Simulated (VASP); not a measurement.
# CdTe (P6_3mc) in VASP: a series of runs

One crystal, CdTe, is run at these levels: PBEsol; tasks: single point.

Program: VASP 6.6.1. These are calculated values, not measurements. Logs are shortened: lines on timing, memory, paths and dates and some standing lists are left out, and cuts for length are marked.

### 1 Starting point

It takes space group P6_3mc (No. 186, hexagonal). The conventional cell has a = 4.488 Å, b = 4.488 Å, c = 8.101 Å, α = 90.00°, β = 90.00°, γ = 120.00°. Around Cd (site symmetry 3m) lie 4 Te at 2.78 to 3.03 Å. Te (site symmetry 3m) is surrounded by 4 Cd at 2.78 to 3.03 Å.

Measurements of this composition are mostly on another form, of space group No. 216.

### 2 Single point, PBEsol

INCAR

```
SYSTEM = CdTe
ALGO = Fast
EDIFF = 1E-6
ENCUT = 520
GGA = PS
ISIF = 2
ISMEAR = 0
LASPH = .TRUE.
LCHARG = .FALSE.
LREAL = .FALSE.
LWAVE = .FALSE.
NBANDS = 26
NELM = 100
PREC = Accurate
SIGMA = 0.05
```

KPOINTS

```
k-points
0
G
  9 9 6
  0 0 0
```

POSCAR

```
CdTe
1.0
    4.4883816755      0.0000000000      0.0000000000
   -2.2441908377      3.8870525528      0.0000000000
    0.0000000000      0.0000000000      8.1011687359
Cd Te
2 2
Direct
    0.3333333333      0.6666666667      0.0003645600
    0.6666666667      0.3333333333      0.5003645600
    0.3333333333      0.6666666667      0.3746354400
    0.6666666667      0.3333333333      0.8746354400
```

Potentials or basis: VASP PAW PBE potentials, release 64 (Cd, Te).

Run with:

```bash
> cat potpaw_PBE.64/Cd/POTCAR potpaw_PBE.64/Te/POTCAR > POTCAR
> mpirun -np 1 vasp_std > vasp.out
```

OUTCAR:

```text
SYSTEM = CdTe
   EDIFF = 1E-6
   ENCUT = 520
   GGA = PS
   ISIF = 2
   ISMEAR = 0
   LASPH = .TRUE.
   LREAL = .FALSE.
   NELM = 100
   PREC = Accurate

 ion  position               nearest neighbor table
   1  0.333  0.667  0.000-   4 2.78   4 2.78   4 2.78   3 3.03
   2  0.667  0.333  0.500-   3 2.78   3 2.78   3 2.78   4 3.03
   3  0.333  0.667  0.375-   2 2.78   2 2.78   2 2.78   1 3.03
   4  0.667  0.333  0.875-   1 2.78   1 2.78   1 2.78   2 3.03

  LATTYP: Found a hexagonal cell.
 ALAT       =     4.4883816755
 C/A-ratio  =     1.8049197509

  Lattice vectors:

 A1 = (   4.4883816755,   0.0000000000,   0.0000000000)
 A2 = (  -2.2441908377,   3.8870525528,   0.0000000000)
 A3 = (   0.0000000000,   0.0000000000,   8.1011687359)

Analysis of symmetry for initial positions (statically):
=====================================================================
 Subroutine PRICEL returns:
 Original cell was already a primitive cell.

 Routine SETGRP: Setting up the symmetry group for a
 hexagonal supercell.

 Subroutine GETGRP returns: Found 12 space group operations
 (whereof  6 operations were pure point group operations)
 out of a pool of 24 trial point group operations.

The static configuration has the point symmetry C_3v.
 The point group associated with its full space group is C_6v.

Analysis of symmetry for dynamics (positions and initial velocities):
=====================================================================
 Subroutine PRICEL returns:
 Original cell was already a primitive cell.

 Routine SETGRP: Setting up the symmetry group for a
 hexagonal supercell.

 Subroutine GETGRP returns: Found 12 space group operations
 (whereof  6 operations were pure point group operations)
 out of a pool of 24 trial point group operations.

The dynamic configuration has the point symmetry C_3v.
 The point group associated with its full space group is C_6v.

 Subroutine INISYM returns: Found 12 space group operations
 (whereof  6 operations are pure point group operations),
 and found     1 'primitive' translations

----------------------------------------------------------------------------------------

                                     Primitive cell

  volume of cell :     141.3377

  direct lattice vectors                    reciprocal lattice vectors
[... 91 lines left out ...]
   EDIFF  = 0.1E-05   stopping-criterion for ELM
   LREAL  =      F    real-space projection
   EDIFFG = 0.1E-04   stopping-criterion for IOM
   NSW    =      0    number of steps for IOM
   IBRION =     -1    ionic relax: 0-MD 1-quasi-New 2-CG
   NFREE  =      0    steps in history (QN), initial steepest desc. (CG)
   ISIF   =      2    stress and relaxation
   ISYM   =      2    0-nonsym 1-usesym 2-fastsym
   POTIM  = 0.5000    time-step for ionic-motion
   TEBEG  =    0.0;   TEEND  =   0.0 temperature during run
   PSTRESS=    0.0 pullay stress
   NELECT =      36.0000    total number of electrons
   NUPDOWN=      -1.0000    fix difference up-down
   EMIN   =  10.00;   EMAX   =-10.00  energy-range for DOS
   EFERMI =   0.00;   METHOD = LEGACY
   ISMEAR =     0;   SIGMA  =   0.05  broadening in eV -4-tet -1-fermi 0-gaus
   EFERMI_NEDOS =   21; number of points for ismear=-14 and -15
   IALGO  =     68    algorithm
   IMIX   =      4    mixing-type and parameters
     AMIX     =   0.40;   BMIX     =  1.00
     AMIX_MAG =   1.60;   BMIX_MAG =  1.00
  volume/ion in A,a.u.               =      35.33       238.45
  Fermi-wavevector in a.u.,A,eV,Ry     =   1.037743  1.961049 14.652250  1.076910
  Thomas-Fermi vector in A             =   2.172195
   LORBIT       =      0    0 simple, 1 ext, 2 COOP (PROOUT), +10 PAW based schemes
   GGA     = PS    functional components
   LHFCALC =     F    Hartree Fock is set to
   AEXX    =    0.0000 exact exchange contribution
   IVDW    =     0    specifies the selected vdW correction
   LEPSILON=     F    determine dielectric tensor
   LRPA    =     F    only Hartree local field effects (RPA)
 non-spin polarized calculation
 RMM-DIIS sequential band-by-band and
 Gauss-broadening in eV      SIGMA  =   0.05
  energy-cutoff  :      520.00
  volume of cell :      141.34
 maximum number of plane-waves:      3865
 NGX is ok and might be reduce to    36
   NGX = 17   NGY = 17   NGZ = 31

 number of electron      35.9999988 magnetization

 Free energy of the ion-electron system (eV)
  ---------------------------------------------------
  ext. energy  EPLUGINS =         0.00000000
  ---------------------------------------------------
  free energy    TOTEN  =       -10.78970730 eV

  energy without entropy =      -10.78970730  energy(sigma->0) =      -10.78970730

 E-fermi :   2.2662     XC(G=0):  -8.6106

 val. band max:        2.0145452435   @ k =   0.0000   0.0000   0.0000
 cond. band min:       2.5026799531   @ k =   0.0000   0.0000   0.0000
 fundamental gap:      0.4881347096
 Fermi energy:         2.2661843735

 k-point     1 :       0.0000    0.0000    0.0000
  band No.  band energies     occupation
      1      -9.1536      2.00000
      2      -8.8609      2.00000
      3      -6.2943      2.00000
      4      -6.2943      2.00000
      5      -6.2657      2.00000
      6      -6.2657      2.00000
[... 685 lines left out ...]
     25       8.8450      0.00000
     26       8.8450      0.00000

 [... further k-points ...]

------------------------ aborting loop because EDIFF is reached ----------------------------------------

  FORCE on cell =-STRESS in cart. coord.  units (eV):
  Direction    XX          YY          ZZ          XY          YZ          ZX
  --------------------------------------------------------------------------------------
  -------------------------------------------------------------------------------------
  Total        1.1220608      1.1220608     -3.7077923      0.0000000      0.0000000      0.0000000
  in kB       12.7194730     12.7194730    -42.0308437      0.0000000      0.0000000      0.0000000
  external PRESSURE =      -5.5306325 kB  Pullay stress =       0.0000000 kB

 VOLUME and BASIS-vectors are now :
 -----------------------------------------------------------------------------
  energy-cutoff  :      520.00
  volume of cell :      141.34
      direct lattice vectors                 reciprocal lattice vectors
     4.488381676  0.000000000  0.000000000     0.222797452  0.128632169  0.000000000
    -2.244190838  3.887052553  0.000000000     0.000000000  0.257264338  0.000000000
     0.000000000  0.000000000  8.101168736     0.000000000  0.000000000  0.123438979

 POSITION                                       TOTAL-FORCE (eV/Angst)
 -----------------------------------------------------------------------------------
     -0.00000      2.59137      0.00295         0.000000     -0.000000      0.344229
      2.24419      1.29568      4.05354        -0.000000      0.000000      0.344229
     -0.00000      2.59137      3.03498         0.000000      0.000000     -0.344229
      2.24419      1.29568      7.08557        -0.000000     -0.000000     -0.344229
 -----------------------------------------------------------------------------------
    total drift:                               -0.000000      0.000000      0.000029

  FREE ENERGIE OF THE ION-ELECTRON SYSTEM (eV)
  ---------------------------------------------------
  free  energy   TOTEN  =       -10.7897072969 eV

  energy  without entropy=      -10.7897072969  energy(sigma->0) =      -10.78970730
```

OSZICAR:

```text
N       E                     dE             d eps       ncg     rms          rms(c)
DAV:   1     0.219725457449E+03    0.21973E+03   -0.15934E+04  2496   0.120E+03
DAV:   2    -0.401158077341E+00   -0.22013E+03   -0.21239E+03  2760   0.287E+02
DAV:   3    -0.111887972514E+02   -0.10788E+02   -0.10739E+02  3000   0.644E+01
DAV:   4    -0.113281809765E+02   -0.13938E+00   -0.13931E+00  3184   0.633E+00
DAV:   5    -0.113295692724E+02   -0.13883E-02   -0.13883E-02  2914   0.655E-01    0.741E+00
RMM:   6    -0.108313811625E+02    0.49819E+00   -0.10617E+00  2496   0.602E+00    0.584E+00
RMM:   7    -0.107922967584E+02    0.39084E-01   -0.24713E-01  2584   0.201E+00    0.217E+00
RMM:   8    -0.107897507278E+02    0.25460E-02   -0.15093E-02  2784   0.976E-01    0.445E-01
RMM:   9    -0.107896436409E+02    0.10709E-03   -0.22876E-03  2799   0.301E-01    0.125E-01
RMM:  10    -0.107896945298E+02   -0.50889E-04   -0.44546E-04  2963   0.117E-01    0.390E-02
RMM:  11    -0.107897067501E+02   -0.12220E-04   -0.65465E-05  2837   0.504E-02    0.320E-02
RMM:  12    -0.107897072606E+02   -0.51055E-06   -0.16562E-05  3011   0.301E-02    0.958E-03
RMM:  13    -0.107897072969E+02   -0.36289E-07   -0.30585E-06  2186   0.113E-02
   1 F= -.10789707E+02 E0= -.10789707E+02  d E =-.123215E-13
```

It took 1.9 min on 1 thread of Intel Xeon Platinum 8488C (Sapphire Rapids), shared host; peak memory 0.35 GiB.

What came out:

```yaml
Free_energy: -10.7897 eV
Pressure: -0.6 GPa
Largest_force: 0.344 eV/Å
Band_gap_on_the_k_mesh: 0.49 eV, direct
```

Forces on the atoms (eV/Å):
```
Cd   0.000  0.000  0.344
Cd   0.000  0.000  0.344
Te   0.000  0.000 -0.344
Te   0.000  0.000 -0.344
```

Stress tensor (GPa, compression positive):
```
 1.27  0.00  0.00
 0.00  1.27  0.00
 0.00  0.00 -4.20
```

Caveat: the PAW data sets were made with another functional, which shifts forces and pressure a little; spin-orbit coupling is left out, which moves the levels of the heavy elements. A hybrid or GW would open this gap; PBEsol tends to underestimate it.

### 3 Single point, PBEsol

INCAR

```
SYSTEM = CdTe
ALGO = Fast ; EDIFF = 1E-6
ENCUT = 520 ; GGA = PS
ISIF = 2 ; ISMEAR = 0
LASPH = .True. ; LCHARG = .False.
LREAL = .False. ; LWAVE = .False.
NBANDS = 26 ; NELM = 100
PREC = Accurate ; SIGMA = 0.05
```

KPOINTS

```
k-points
0
Gamma
  9 9 6
  0 0 0
```

POSCAR

```
CdTe
1.0
    4.6967444552      0.0000000000      0.0000000000
   -2.3483722276      4.0675000133      0.0000000000
    0.0000000000      0.0000000000      7.3983245082
Cd Te
2 2
Direct
    0.3333333333      0.6666666667      0.0003645600
    0.6666666667      0.3333333333      0.5003645600
    0.3333333333      0.6666666667      0.3746354400
    0.6666666667      0.3333333333      0.8746354400
```

Potentials or basis: VASP PAW PBE potentials, release 64 (Cd, Te).

Run with:

```bash
> cat potpaw_PBE.64/Cd/POTCAR potpaw_PBE.64/Te/POTCAR > POTCAR
> mpirun -np 1 vasp_std > vasp.out
```

Run time: 86 s. Hardware: 1 thread of Intel Xeon Platinum 8488C (Sapphire Rapids), shared host; peak memory 0.34 GiB.

The run converged. Its results:

* Free energy: -10.9180 eV
* Pressure: -1.0 GPa
* Largest force: 0.273 eV/Å
* Band gap on the k mesh: 0.62 eV, direct

Forces on the atoms (eV/Å):
```
Cd   0.000  0.000 -0.273
Cd   0.000  0.000 -0.273
Te   0.000  0.000  0.273
Te   0.000  0.000  0.273
```

Stress tensor (GPa, compression positive):
```
-1.99  0.00  0.00
 0.00 -1.99  0.00
 0.00  0.00  0.98
```

Levels at points of the mesh, in eV from the valence-band top:
| k point | band 15 | band 16 | band 17 | band 18 | band 19 | band 20 | band 21 | band 22 |
| --- | --- | --- | --- | --- | --- | --- | --- | --- |
| (0.00, 0.00, 0.00) | -0.87 | -0.01 | -0.01 | 0.00 | 0.62 | 1.35 | 4.38 | 4.38 |
| (0.00, 0.00, 0.50) | -0.47 | -0.47 | -0.47 | -0.47 | 1.84 | 1.84 | 4.84 | 4.84 |

Caveat: the PAW data sets were made with another functional, which shifts forces and pressure a little; spin-orbit coupling is left out, which moves the levels of the heavy elements. PBEsol gaps usually lie below the measured ones, often by a third to a half.

### 4 Single point, PBEsol

INCAR

```
PREC     = Accurate       # precision mode
ENCUT    = 520            # plane-wave cutoff, eV
EDIFF    = 1E-6           # SCF threshold, eV
ISMEAR   = 0              # smearing method
SIGMA    = 0.05           # smearing width, eV
LREAL    = F              # projectors in reciprocal space
LASPH    = T              # aspherical terms in the spheres
NELM     = 100            # most SCF steps
ALGO     = Fast           # electronic algorithm
ISIF     = 2              # what is computed and relaxed
LWAVE    = F              # write WAVECAR
LCHARG   = F              # write CHGCAR
GGA      = PS             # functional
NBANDS   = 26             # bands
```

KPOINTS

```
Automatic mesh
0
Gamma
  9 9 6
```

POSCAR

```
CdTe
1.0
    4.7638498708      0.0000000000      0.0000000000
   -2.3819249354      4.1256150080      0.0000000000
    0.0000000000      0.0000000000      7.1913612588
Cd Te
2 2
Direct
    0.3333333333      0.6666666667      0.0003645600
    0.6666666667      0.3333333333      0.5003645600
    0.3333333333      0.6666666667      0.3746354400
    0.6666666667      0.3333333333      0.8746354400
```

Potentials or basis: VASP PAW PBE potentials, release 64 (Cd, Te).

Run with:

```bash
> cat potpaw_PBE.64/Cd/POTCAR potpaw_PBE.64/Te/POTCAR > POTCAR
> mpirun -np 1 vasp_std > vasp.out
```

OUTCAR:

```text
PREC = Accurate
   ENCUT = 520
   EDIFF = 1E-6
   ISMEAR = 0
   LREAL = F
   LASPH = T
   NELM = 100
   ISIF = 2
   GGA = PS

 ion  position               nearest neighbor table
   1  0.333  0.667  0.000-   3 2.69   4 2.90   4 2.90   4 2.90
   2  0.667  0.333  0.500-   4 2.69   3 2.90   3 2.90   3 2.90
   3  0.333  0.667  0.375-   1 2.69   2 2.90   2 2.90   2 2.90
   4  0.667  0.333  0.875-   2 2.69   1 2.90   1 2.90   1 2.90

  LATTYP: Found a hexagonal cell.
 ALAT       =     4.7638498708
 C/A-ratio  =     1.5095692463

  Lattice vectors:

 A1 = (   4.7638498708,   0.0000000000,   0.0000000000)
 A2 = (  -2.3819249354,   4.1256150080,   0.0000000000)
 A3 = (   0.0000000000,   0.0000000000,   7.1913612588)

Analysis of symmetry for initial positions (statically):
=====================================================================
 Subroutine PRICEL returns:
 Original cell was already a primitive cell.

 Routine SETGRP: Setting up the symmetry group for a
 hexagonal supercell.

 Subroutine GETGRP returns: Found 12 space group operations
 (whereof  6 operations were pure point group operations)
 out of a pool of 24 trial point group operations.

The static configuration has the point symmetry C_3v.
 The point group associated with its full space group is C_6v.

Analysis of symmetry for dynamics (positions and initial velocities):
=====================================================================
 Subroutine PRICEL returns:
 Original cell was already a primitive cell.

 Routine SETGRP: Setting up the symmetry group for a
 hexagonal supercell.

 Subroutine GETGRP returns: Found 12 space group operations
 (whereof  6 operations were pure point group operations)
 out of a pool of 24 trial point group operations.

The dynamic configuration has the point symmetry C_3v.
 The point group associated with its full space group is C_6v.

 Subroutine INISYM returns: Found 12 space group operations
 (whereof  6 operations are pure point group operations),
[... 121 lines left out ...]
  volume/ion in A,a.u.               =      35.33       238.45
  Fermi-wavevector in a.u.,A,eV,Ry     =   1.037743  1.961049 14.652250  1.076910
  Thomas-Fermi vector in A             =   2.172195
   LORBIT       =      0    0 simple, 1 ext, 2 COOP (PROOUT), +10 PAW based schemes
   GGA     = PS    functional components
   LHFCALC =     F    Hartree Fock is set to
   AEXX    =    0.0000 exact exchange contribution
   IVDW    =     0    specifies the selected vdW correction
   LEPSILON=     F    determine dielectric tensor
   LRPA    =     F    only Hartree local field effects (RPA)
 non-spin polarized calculation
 RMM-DIIS sequential band-by-band and
 Gauss-broadening in eV      SIGMA  =   0.05
  energy-cutoff  :      520.00
  volume of cell :      141.34
 maximum number of plane-waves:      3843
 NGX is ok and might be reduce to    36
   NGX = 17   NGY = 17   NGZ = 27

 number of electron      35.9999992 magnetization

 Free energy of the ion-electron system (eV)
  ---------------------------------------------------
  ext. energy  EPLUGINS =         0.00000000
  ---------------------------------------------------
  free energy    TOTEN  =       -10.79983215 eV

  energy without entropy =      -10.79983215  energy(sigma->0) =      -10.79983215

 E-fermi :   2.0988     XC(G=0):  -8.5993

 val. band max:        1.8782111665   @ k =   0.0000   0.0000   0.0000
 cond. band min:       2.5304762275   @ k =   0.0000   0.0000   0.0000
 fundamental gap:      0.6522650610
 Fermi energy:         2.0987627527

 k-point     1 :       0.0000    0.0000    0.0000
  band No.  band energies     occupation
      1      -9.1566      2.00000
      2      -8.7203      2.00000
      3      -6.3155      2.00000
      4      -6.2380      2.00000
      5      -6.2380      2.00000
      6      -6.1730      2.00000
[... 685 lines left out ...]
     25       8.9102      0.00000
     26       8.9103      0.00000

 [... further k-points ...]

------------------------ aborting loop because EDIFF is reached ----------------------------------------

  FORCE on cell =-STRESS in cart. coord.  units (eV):
  Direction    XX          YY          ZZ          XY          YZ          ZX
  --------------------------------------------------------------------------------------
  -------------------------------------------------------------------------------------
  Total       -2.4243334     -2.4243334      3.3681469      0.0000000      0.0000000      0.0000000
  in kB      -27.4817924    -27.4817924     38.1806864      0.0000000      0.0000000      0.0000000
  external PRESSURE =      -5.5942995 kB  Pullay stress =       0.0000000 kB

 VOLUME and BASIS-vectors are now :
 -----------------------------------------------------------------------------
  energy-cutoff  :      520.00
  volume of cell :      141.34
      direct lattice vectors                 reciprocal lattice vectors
     4.763849871  0.000000000  0.000000000     0.209914256  0.121194052  0.000000000
    -2.381924935  4.125615008  0.000000000     0.000000000  0.242388104  0.000000000
     0.000000000  0.000000000  7.191361259     0.000000000  0.000000000  0.139055731

 POSITION                                       TOTAL-FORCE (eV/Angst)
 -----------------------------------------------------------------------------------
     -0.00000      2.75041      0.00262        -0.000000      0.000000     -0.655295
      2.38192      1.37521      3.59830         0.000000      0.000000     -0.655295
     -0.00000      2.75041      2.69414        -0.000000      0.000000      0.655295
      2.38192      1.37521      6.28982         0.000000      0.000000      0.655295
 -----------------------------------------------------------------------------------
    total drift:                               -0.000000      0.000000     -0.000301

  FREE ENERGIE OF THE ION-ELECTRON SYSTEM (eV)
  ---------------------------------------------------
  free  energy   TOTEN  =       -10.7998321465 eV

  energy  without entropy=      -10.7998321465  energy(sigma->0) =      -10.79983215
```

stdout:

```text
POSCAR found type information on POSCAR CdTe
 POSCAR found :  2 types and       4 ions
 scaLAPACK will be used
 -----------------------------------------------------------------------------
|                                                                             |
|                                                                             |
|     You enforced a specific xc type in the INCAR file but a different       |
|     I HOPE YOU KNOW WHAT YOU ARE DOING!                                     |
|                                                                             |
 -----------------------------------------------------------------------------

 LDA part: xc-table for (Slater+PW92), standard interpolation
 POSCAR, INCAR and KPOINTS ok, starting setup
 FFT: planning ... GRIDC
 FFT: planning ... GRID_SOFT
 FFT: planning ... GRID
 WAVECAR not read
 entering main loop
```

Run time: 85 s. Hardware: 1 thread of Intel Xeon Platinum 8488C (Sapphire Rapids), shared host; peak memory 0.34 GiB.

Results:

```
Free energy            : -10.7998 eV
Pressure               : -0.6 GPa
Largest force          : 0.655 eV/Å
Band gap on the k mesh : 0.65 eV, direct
```

Forces on the atoms (eV/Å):
```
Cd   0.000  0.000 -0.655
Cd   0.000  0.000 -0.655
Te   0.000  0.000  0.655
Te   0.000  0.000  0.655
```

Caveat: the PAW data sets were made with another functional, which shifts forces and pressure a little; spin-orbit coupling is left out, which moves the levels of the heavy elements.
